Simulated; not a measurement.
A plane-wave DFT run (scalar-relativistic PAW potentials unless the input names others): input and command.

```yaml
crystal:
  lattice:
    - [2.0153790386, 1.083240537, 6.5155044876]
    - [-1.9849804717, 1.1140613539, 6.5007575333]
    - [0.0418908938, -2.37707946, 6.5398919606]
  atoms:
    - { symbol: Ga, position: [0.9196361555, 0.9665446945, 1.0920329799] }
    - { symbol: Ga, position: [0.5657961338, 0.4627724741, 0.4646647349] }
    - { symbol: P, position: [0.6287242812, 0.57810847, 0.6617479672] }
    - { symbol: As, position: [0.1358434195, 0.2425743514, 0.0315543081] }
basis:
  ecutwfc: 420
  ecutrho_ratio: 9
kpoints:
  mp_grid: { grid: [9, 9, 9] }
hamiltonian:
  xc: pbe
scf:
  occupations: { method: gaussian, width: 0.05 }
output:
  forces: true
  eigenvalues: true
  stress: true
```

```bash
dft run input.yaml --threads 1 --pin off --max-ram 2560MiB --backend cpu --events-out ev --progress --plain --runs-dir out
```

Abridged log:
```
Pseudopotentials: kind: paw
Pseudopotential: Ga, paw, valence charge 13, recommended cutoff 420 eV (normal)
Pseudopotential: P, paw, valence charge 5, recommended cutoff 420 eV (normal)
Pseudopotential: As, paw, valence charge 15, recommended cutoff 420 eV (normal)
Functional definition: PBE
Crystal: 4 atoms, lattice volume = 90.623 Å³
Basis set: ecut = 420 eV, 1781 PW (Γ), FFT grids on a1−a3, −a1+a2, a2, exchange–correlation on 80×90×144 points (8 copies of the dense FFT grid, shifted against one another)
Bands: 28, of which v1, the nominal top of the filled ones, is band 23 counted from 1 (22 counted from 0)
Symmetry: 1 space group operations
Space group: P1 (ITA 1), of the structure as read, at distance tolerance 4.5e-5 Å
k-points: 365 of 729 (time reversal used)
Initial density: superposition of atomic densities (neutral atoms: chi_scale 0, normalization atom), corrected by the library's trained network
Initial wavefunctions: pseudopotential atomic-orbital guess
Functional: x = pbe(κ = 0.804, μ = 0.21951497), c = pbe(β = 0.06672455)
SCF iter   1: F=—  HF=-13177.450780 eV  |F-HF|=—  |Δ(HF+E_count)|=         —  Δρ=1.47e-3  dr2=2.88e-3  ethr=1.77e-3  ⟨swp⟩=6.3  Hψ=50047  notcnv=0
SCF iter   2: F=—  HF=-13177.449727 eV  |F-HF|=—  |Δ(HF+E_count)|=   1.05e-3  Δρ=8.11e-4  dr2=6.50e-4  ethr=6.27e-6  ⟨swp⟩=2.4  Hψ=22302  notcnv=0  defer=16
SCF iter   3: F=—  HF=-13177.449852 eV  |F-HF|=—  |Δ(HF+E_count)|=   1.24e-4  Δρ=2.36e-4  dr2=6.56e-5  ethr=1.41e-6  ⟨swp⟩=2.0  Hψ=18253  notcnv=0  defer=16
SCF iter   4: F=—  HF=-13177.449812 eV  |F-HF|=—  |Δ(HF+E_count)|=   3.92e-5  Δρ=1.04e-4  dr2=1.22e-5  ethr=1.43e-7  ⟨swp⟩=2.0  Hψ=18253  notcnv=0  defer=16
SCF iter   5: F=—  HF=-13177.449821 eV  |F-HF|=—  |Δ(HF+E_count)|=   8.11e-6  Δρ=3.67e-5  dr2=1.47e-6  ethr=2.66e-8  ⟨swp⟩=2.0  Hψ=18253  notcnv=0  defer=16
SCF iter   6: F=—  HF=-13177.449821 eV  |F-HF|=—  |Δ(HF+E_count)|=   3.07e-7  Δρ=2.42e-5  dr2=5.16e-7  ethr=3.20e-9  ⟨swp⟩=2.0  Hψ=18263  notcnv=0  defer=16
SCF iter   7: F=-13177.449821 eV  HF=-13177.449821 eV  |F-HF|=6.06e-8  |Δ(HF+E_count)|=   3.33e-7  Δρ=8.36e-6  dr2=7.21e-8  ethr=2.17e-10  ⟨swp⟩=7.5  Hψ=54898  notcnv=0
SCF 1 converged in 7 iterations: F = -13177.449821 eV  dr2 = 7.21e-8
SCF converged after 7 iterations
Free energy (F): -13177.449821 eV
Harris-Foulkes:  -13177.449821 eV  (|F-HF|=6.06e-8)
Internal energy: -13177.449809 eV  (E = F + TS)
E sigma→0 (E₀):  -13177.449815 eV
Entropy (-TS):   -0.000012 eV (-0.003 meV/atom)
Fermi energy:    7.484305 eV
--- Forces (eV/Å), atoms counted from 1 ---
  atom   1  Ga     0.68739755     2.25004765     1.15863390
  atom   2  Ga    -2.53502005     1.68422111     2.13565385
  atom   3  P     -0.81592649    -1.61783751    -0.25475214
  atom   4  As     2.66354969    -2.31641923    -3.03955012
--- Stress (GPa, compression-positive) ---
        2.322942       6.471720      -1.276185
        6.471720      14.025404       2.406597
       -1.276184       2.406597      -0.977524
  P = ⅓ Tr σ = 5.1236 GPa (51.236 kbar)
```

Apart from outputs and empty bands, the input differs from a reference run on usual settings in basis.ecutrho_ratio: not typed → 9. The reference, at the same geometry (not necessarily relaxed), gave pressure 5.12 GPa, largest force 4.658 eV/Å, gap on the mesh 0.14 eV. This run converged in 7 SCF iterations (reference: 7) with an energy at zero smearing within 0.01 meV/atom of the reference's, pressure 5.12 GPa, largest force 4.658 eV/Å, gap on the mesh 0.14 eV.

Time: 93 s on 1 thread of Arm Neoverse V1 (shared host), peak memory 0.94 GiB.